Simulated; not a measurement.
**Two states of CrF₃**

```
Cr F
1.0
     2.30438    1.33043    4.34535
    -2.30438    1.33043    4.34535
     0.00000   -2.66087    4.34535
Cr F
2 6
Direct
  0.00000 0.00000 0.00000
  0.50000 0.50000 0.50000
  0.90800 0.59200 0.25000
  0.25000 0.90800 0.59200
  0.59200 0.25000 0.90800
  0.09200 0.40800 0.75000
  0.75000 0.09200 0.40800
  0.40800 0.75000 0.09200
```

Level: r2SCAN; 500 eV; 5×5×5 Γ-centred mesh; fermi-dirac occupations (width 0.1 eV); the program, fixed geometry.

State A: Cr1 up, Cr2 up (collinear spin). State B: Cr1 up, Cr2 down (collinear spin).

Problem. Compare the two self-consistent states.

Solution. State B is lower by 2.5 meV an atom at zero smearing.

```tsv
state	free energy (meV/atom)	largest moment in a small sphere (μB)	net moment (μB/cell)	gap on mesh (eV)	pressure (GPa)	largest force (eV/Å)
A	2.5	2.36	6.00	2.66	15.6	0.38
B	0.0	2.32	0.00	3.18	15.0	0.31
```

Origin: a database entry at a rescaled volume. Caveats: atoms or cell far from equilibrium; an odd or shifted mesh can miss the band edges, so this level's true gap may be smaller.

Time and hardware: of two timed runs behind this (inputs of 8 atoms), the shorter needed 84 s of wall time and the longer 1.7 min, on one thread (processor not recorded). The program was a development build.
